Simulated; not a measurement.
# CeSb (Fm-3m): equation of state

Aim: energy against volume of CeSb in PBEsol, for its equilibrium volume and stiffness.

All numbers are computed with an electronic-structure code; they aren't measurements. Logs are shortened: lines on timing, memory, paths and dates and some standing lists are left out, and cuts for length are marked.

**1. The structure**

Symmetry: Fm-3m, No. 225, cubic system. The conventional cell has a = 6.399 Å, b = 6.399 Å, c = 6.399 Å, α = 90.00°, β = 90.00°, γ = 90.00°. Ce (site symmetry m-3m) has 6 Sb at 3.20 Å as nearest neighbours. Sb (site symmetry m-3m) is surrounded by 6 Ce at 3.20 Å.

**2. Single point, PBEsol, collinear spin, ferromagnetic start, 30.79 Å³/atom (volume scaled by 0.94)**

The input, input.yaml:

```yaml
crystal:
  lattice:
    - [0.0, 3.1341857548, 3.1341857548]
    - [3.1341857548, 0.0, 3.1341857548]
    - [3.1341857548, 3.1341857548, 0.0]
  atoms:
    - { symbol: Ce, position: [0.0, 0.0, 0.0], spin: 1.0 }
    - { symbol: Sb, position: [0.5, 0.5, 0.5] }
hamiltonian:
  xc: pbesol
  pseudopotentials: { kind: paw }
magnetization:
  spin_polarized: true
kpoints:
  mp_grid: { grid: [7, 7, 7] }
scf:
  occupations: { method: fermi_dirac, width: 0.05 }
output:
  forces: true
  stress: true
  eigenvalues: true
```

Potentials or basis: built-in PAW.

The run is started by

```
$ dft run input.yaml --threads 2 --pin off --max-ram 5632MiB --backend cpu --events-out ev --progress --plain --runs-dir out
```

Standard output:

```text
Warning: RAYON_NUM_THREADS=2 ignored (pool sized by the plan → 2); use --threads N
band count auto-derived: 24 (N_el = 27.0; filled up to band 14; 18 by the electrons, moments and atoms)
Engine: dft, aarch64-unknown-linux-gnu
Pseudopotentials: kind: paw
Pseudopotential: Ce, paw, valence charge 12, recommended cutoff 420 eV (normal), Ce.paw
Pseudopotential: Sb, paw, valence charge 15, recommended cutoff 420 eV (normal), Sb.paw
Functional definition: PBEsol
  exchange = pbesol_x
  correlation = pbesol_c
Crystal: 2 atoms, lattice volume = 61.575 Å³
Basis set: ecut = 420 eV, 1243 PW (Γ), exchange–correlation on 60×60×60 points (8 copies of the dense FFT grid, shifted against one another)
Bands: 24, of which v1, the nominal top of the filled ones, is band 14 counted from 1 (13 counted from 0)
Symmetry: 48 space group operations
Space group: Fm-3m (ITA 225), of the structure as read, at distance tolerance 3.9e-5 Å
Magnetic group: BNS 225.116 (UNI 1618), of the structure as read, at distance tolerance 3.9e-5 Å
k-points: 20 of 343
Non-local potential: Ce, projectors of the file, l = 0: 3, l = 1: 2, l = 2: 2, l = 3: 3
Non-local potential: Sb, projectors of the file, l = 0: 2, l = 1: 2, l = 2: 2, l = 3: 2
PAW form: soft (Blöchl's): semilocal exchange-correlation on the pseudo side does not see the compensation charge
PAW frozen core: Ce, regenerated for the run's functional, and the local potential with it (the file was generated under x = pbe(κ = 0.804, μ = 0.2195149727645171), c = pbe(β = 0.06672455060314922))
PAW frozen core: Sb, regenerated for the run's functional, and the local potential with it (the file was generated under x = pbe(κ = 0.804, μ = 0.2195149727645171), c = pbe(β = 0.06672455060314922))
PAW one-centre angular grid: Ce, 590 points (default); XC on 64 Gauss nodes
PAW one-centre angular grid: Sb, 590 points (default); XC on 64 Gauss nodes
Initial density: superposition of atomic densities (chi_scale 0.1, normalization cell, long waves kept (reshape's long-wave potential 0.00 eV rms))
Starting moments: Σ|m| = 1 μB on 1 of 2 sites
Initial wavefunctions: pseudopotential atomic-orbital guess
Functional: x = pbesol(κ = 0.804, μ = 0.12345679012345678), c = pbesol(β = 0.046)
SCF iter   1: F=—  HF=-12895.899579 eV  |F-HF|=—  |Δ(HF+E_count)|=         —  Δρ=6.67e-2 (↑6.15e-2 ↓6.67e-2)  dr2=3.75e0  dr2_m=3.04e-1  M=0.378 μB ∫|m|=0.401 μB  β_m=0.30  ethr=3.10e-3  ⟨swp⟩=6.0  Hψ=4625  notcnv=0
Mixer restart at iter 1: flushing history
preconditioner: auto → Kerker (q_TF=auto, 2.378 Å⁻¹)  [metal: Δε(μ)=0.006 eV  Ē_g=4.952 eV  σ=0.050 eV  W_gap=0.03  n_scr=14 (ndim 8)  ℏωp=14.2 eV  f_vac=0.002  D(μ)=4.03/eV (n_scr^D=50)]
spin=Collinear: Kerker preconditioning applied to the charge; magnetization (m = ρ↑ − ρ↓) channel mixes plain (no charge-response kernel on spin).
SCF iter   2: F=—  HF=-12895.323014 eV  |F-HF|=—  |Δ(HF+E_count)|=   5.77e-1  Δρ=4.83e-2 (↑3.90e-2 ↓4.83e-2)  dr2=1.61e0  dr2_m=1.34e-1  M=0.424 μB ∫|m|=0.446 μB  β_m=0.56  ethr=3.10e-3  ⟨swp⟩=3.1  Hψ=2195  notcnv=0  defer=2
SCF iter   3: F=—  HF=-12894.784746 eV  |F-HF|=—  |Δ(HF+E_count)|=   5.38e-1  Δρ=1.14e-2 (↑1.14e-2 ↓1.06e-2)  dr2=2.74e-2  dr2_m=4.93e-2  M=0.651 μB ∫|m|=0.677 μB  β_m=0.78  ethr=3.10e-3  ⟨swp⟩=3.4  Hψ=2385  notcnv=0
SCF iter   4: F=—  HF=-12894.874923 eV  |F-HF|=—  |Δ(HF+E_count)|=   9.02e-2  Δρ=2.66e-3 (↑2.66e-3 ↓1.93e-3)  dr2=1.13e-2  dr2_m=6.61e-4  M=0.713 μB ∫|m|=0.757 μB  β_m=0.79  ethr=1.01e-4  ⟨swp⟩=3.0  Hψ=2289  notcnv=0
SCF iter   5: F=—  HF=-12894.902112 eV  |F-HF|=—  |Δ(HF+E_count)|=   2.72e-2  Δρ=1.21e-3 (↑1.07e-3 ↓1.21e-3)  dr2=4.66e-3  dr2_m=5.88e-5  M=0.734 μB ∫|m|=0.785 μB  β_m=0.89  ethr=4.18e-5  ⟨swp⟩=2.8  Hψ=2085  notcnv=0
SCF iter   6: F=—  HF=-12894.910677 eV  |F-HF|=—  |Δ(HF+E_count)|=   8.56e-3  Δρ=7.36e-4 (↑7.36e-4 ↓6.30e-4)  dr2=1.54e-4  dr2_m=2.39e-4  M=0.753 μB ∫|m|=0.808 μB  β_m=0.95  ethr=1.73e-5  ⟨swp⟩=2.8  Hψ=2071  notcnv=0
SCF iter   7: F=—  HF=-12894.910619 eV  |F-HF|=—  |Δ(HF+E_count)|=   5.80e-5  Δρ=3.93e-4 (↑3.93e-4 ↓1.14e-4)  dr2=5.58e-5  dr2_m=3.31e-5  M=0.754 μB ∫|m|=0.810 μB  β_m=0.90  ethr=5.71e-7  ⟨swp⟩=2.0  Hψ=1763  notcnv=0
SCF iter   8: F=—  HF=-12894.911455 eV  |F-HF|=—  |Δ(HF+E_count)|=   8.36e-4  Δρ=1.54e-4 (↑1.54e-4 ↓5.30e-5)  dr2=7.11e-6  dr2_m=5.68e-6  M=0.753 μB ∫|m|=0.808 μB  β_m=0.95  ethr=2.07e-7  ⟨swp⟩=2.0  Hψ=1712  notcnv=0
SCF iter   9: F=—  HF=-12894.911465 eV  |F-HF|=—  |Δ(HF+E_count)|=   1.03e-5  Δρ=5.15e-5 (↑5.15e-5 ↓1.35e-5)  dr2=1.79e-6  dr2_m=4.47e-7  M=0.752 μB ∫|m|=0.808 μB  β_m=0.93  ethr=2.63e-8  ⟨swp⟩=2.0  Hψ=1627  notcnv=0
SCF iter  10: F=—  HF=-12894.911466 eV  |F-HF|=—  |Δ(HF+E_count)|=   1.63e-6  Δρ=1.24e-5 (↑1.24e-5 ↓3.43e-6)  dr2=7.56e-8  dr2_m=2.73e-8  M=0.752 μB ∫|m|=0.807 μB  β_m=0.96  ethr=6.62e-9  ⟨swp⟩=2.0  Hψ=1629  notcnv=0
SCF iter  11: F=—  HF=-12894.911467 eV  |F-HF|=—  |Δ(HF+E_count)|=   1.53e-8  Δρ=2.85e-6 (↑2.85e-6 ↓1.46e-6)  dr2=7.72e-9  dr2_m=8.70e-10  M=0.752 μB ∫|m|=0.807 μB  β_m=0.98  ethr=2.80e-10  ⟨swp⟩=2.2  Hψ=1683  notcnv=0
iter 12 did not close the SCF: its close was put off for a magnetic moment that had not settled (scf_convergence_deferred on its scf_iter line)
SCF iter  12: F=-12894.911467 eV  HF=-12894.911467 eV  |F-HF|=1.11e-8  |Δ(HF+E_count)|=   1.70e-8  Δρ=4.01e-6 (↑4.01e-6 ↓5.91e-7)  dr2=1.24e-8  dr2_m=1.86e-9  M=0.752 μB ∫|m|=0.807 μB  β_m=0.99  ethr=2.86e-11  ⟨swp⟩=2.7  Hψ=3170  notcnv=0
SCF iter  13: F=-12894.911467 eV  HF=-12894.911467 eV  |F-HF|=3.24e-10  |Δ(HF+E_count)|=   1.12e-9  Δρ=7.22e-7 (↑7.22e-7 ↓1.05e-7)  dr2=3.80e-10  dr2_m=6.81e-11  M=0.752 μB ∫|m|=0.807 μB  ethr=2.86e-11  ⟨swp⟩=1.3  Hψ=2656  notcnv=0
SCF 1 converged in 13 iterations: F = -12894.911467 eV  dr2 = 3.80e-10
SCF converged after 13 iterations
Magnetization: 0.7521 μB (13.8760 up, 13.1240 down)
Absolute magnetization: 0.8081 μB (∫|ρ↑−ρ↓|, with the PAW one-centre terms)
Spin contamination: 0.0077 ħ² per cell (⟨S²⟩ above its minimum at these occupations)
Per-site moments (μB) at R_I (Å): [(0.700095758343843, 1.292851623855), (-0.026194568245390744, 1.292851623855)]
Free energy (F): -12894.911467 eV
Harris-Foulkes:  -12894.911467 eV  (|F-HF|=3.24e-10)
Internal energy: -12894.853961 eV  (E = F + TS)
E sigma→0 (E₀):  -12894.882714 eV
Entropy (-TS):   -0.057505 eV (-28.753 meV/atom)
Fermi energy:    11.349799 eV
--- Per-component energies (eV) ---
  E_band       = -177.315997
  E_kinetic    = 579.812649
  E_local      = -2038.070931  (includes V_loc(G=0)·N_el)
  E_nonlocal   = 325.228425
  E_hartree    = 881.602001
  E_xc         = -359.717828
  E_vxc        = -344.469019  (∫ρ·V_xc dr)
  E_paw        = -9890.458125  (= ΣΔE_a)
  E_vpaw       = -463.021371  (= ΣTr[D̂ρ^β])
  E_aug_tail   = -0.000002  (compensation charges beyond the density's cutoff)
  E_ewald      = -2393.808303
  E_core_change = 0.558153  (= ΣΔE_core)
  E_smearing   = -0.057505  (= −TS)
  E_closure    = 0.000000  (closes the sum)
  Σ components = -12894.911467   (vs F -12894.911467, Δ=0.00e0)
--- Forces (eV/Å), atoms counted from 1 ---
  atom   1  Ce    -0.00000000     0.00000000     0.00000000
  atom   2  Sb     0.00000000    -0.00000000    -0.00000000
  max |Σ_I F_I| component: 8.53e-29 eV/Å
--- Stress (GPa, compression-positive) ---
       -0.124860      -0.000000       0.000000
        0.000000      -0.124860       0.000000
       -0.000000       0.000000      -0.124860
  P = ⅓ Tr σ = -0.1249 GPa (-1.249 kbar)
--- Band table (eV; the first three rows and the last of 40) ---
  k-point 0 ↑: bands = ["-23.4487", "-16.7045", "-16.7045", "-16.6669", "-16.6669", "-16.6669", "-6.1235", "-6.1235", "-6.1235", "1.7189", "10.6326", "10.6326", "10.6326", "11.3057", "11.6834", "11.6834", "11.6834", "12.1440", "12.1440", "12.1440", "12.9489", "12.9489", "13.1614", "13.1614"]
  k-point 1 ↑: bands = ["-23.4446", "-16.7052", "-16.7052", "-16.6667", "-16.6664", "-16.6664", "-6.2019", "-6.1235", "-6.1235", "1.9718", "9.9991", "10.3265", "10.3265", "11.2706", "11.6077", "11.6077", "11.6850", "11.7528", "11.9104", "11.9104", "12.6150", "12.6150", "13.2665", "14.7473"]
  k-point 2 ↑: bands = ["-23.4353", "-16.7069", "-16.7069", "-16.6664", "-16.6653", "-16.6653", "-6.3688", "-6.1234", "-6.1234", "2.5992", "8.6156", "9.6760", "9.6760", "11.2718", "11.5285", "11.5285", "11.5922", "11.6302", "11.6302", "11.6885", "13.3506", "13.3506", "13.6183", "16.7820"]
  k-point 19 ↓: bands = ["-23.0852", "-16.7116", "-16.7026", "-16.6712", "-16.6698", "-16.6675", "-6.0777", "-6.0753", "-5.9499", "2.7962", "8.8837", "9.4796", "9.6452", "11.7309", "11.8323", "11.9436", "11.9646", "12.0257", "12.1098", "12.1355", "13.5741", "14.3735", "15.4394", "15.4628"]
```

Wall time 3.1 s (2 threads of Arm Neoverse V2, shared host); peak memory 0.4 GiB.

Results:

```yaml
Free_energy: -12894.9115 eV
Pressure: -0.1 GPa
Band_gap_on_the_k_mesh: none (metal or under the smearing width)
Net_moment: 0.75 μB per cell
Absolute_moment: 0.81 μB per cell
Site_moments: Ce +0.70; Sb -0.03 μB
```

Caveat: the magnetic or orbital state may not be the lowest; spin-orbit coupling is left out, which moves the levels of the heavy elements; without U or exact exchange the f levels are misplaced, which can close gaps and shift moments and volumes; the PAW data sets come from PBE, with cores solved anew for the run's functional, which leaves a small shift of forces and pressure.

(Continued in part 2 of 2.)
